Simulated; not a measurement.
A 4-atom cell of ScCuO2 started from a crystallographic database, relaxed with r2SCAN, was run in a PAW code under altered settings. All numbers are computed, without spin polarisation but where a row says otherwise.

```xyz
4
Lattice="1.6079 0.9283 5.6769 -1.6079 0.9283 5.6769 0.0000 -1.8567 5.6769" Properties=species:S:1:pos:R:3 pbc="T T T"
Sc    0.0000    0.0000    8.5153
Cu    0.0000    0.0000    0.0000
O     0.0000    0.0000    1.8216
O     0.0000    0.0000   15.2090
```

The base run's other keys:
```yaml
kpoints:
  mp_grid: { grid: [4, 4, 4] }
hamiltonian:
  xc: hse06
scf:
  occupations: { method: fixed }
  n_extra_bands: 5
```

It takes 19 iterations with 1003 plane waves at 420 eV and 13 k points, and leaves a mean stress of +0.86 GPa. The gap over this mesh is 3.652 eV. It ran on 4 threads of Arm Neoverse N1 (shared host).

Outcomes, with energy and stress as changes against the base:
```csv
setting,outcome,ΔF (meV/atom),Δ mean stress (GPa),gap on the mesh (eV),iterations,wall time
"PBE hybrid, exx coeff 0.15, unscreened",converged,–,+1.0,3.487,14,17 s
"PBE hybrid, exx coeff 0.05, omega 0.2078 1/Å",converged,–,+2.1,2.485,13,18 s
"PBE hybrid, exx coeff 1.5, omega 0.5 1/Å",refused,–,–,–,–,0.04 s
basis.ecutrho_ratio: 8,converged,0.0,0.0,3.652,19,27 s
```
A dash marks a value that wasn't obtained or can't be compared. Stress is positive in compression. The base took 20 s.

- PBE hybrid, exx coeff 0.15, unscreened. That is 15 % exact exchange, at all ranges, against HSE06's 25 % screened at 0.208 1/Å. The mean stress moves by +1.0 GPa and the gap on the mesh by -0.165 eV (to 3.487). Totals of different functionals aren't comparable.
- PBE hybrid, exx coeff 0.05, omega 0.2078 1/Å. That is 5 % exact exchange, screened with ω = 0.2078 1/Å, against HSE06's 25 % screened at 0.208 1/Å. The mean stress moves by +2.1 GPa and the gap on the mesh by -1.167 eV (to 2.485). Totals of different functionals aren't comparable.
- PBE hybrid, exx coeff 1.5, omega 0.5 1/Å. It is rejected at once. Error: invalid value for `hamiltonian.xc.exx.coeff`: must be finite and in (0, 1]; got 1.5

Within 1 meV an atom, 0.1 GPa and 0.005 eV of the base stay: basis.ecutrho_ratio: 8.

The program warns that its thresholds are loose for a hybrid's stress.

The meshes of the hybrids are coarse, so their gaps aren't converged to the digits shown.
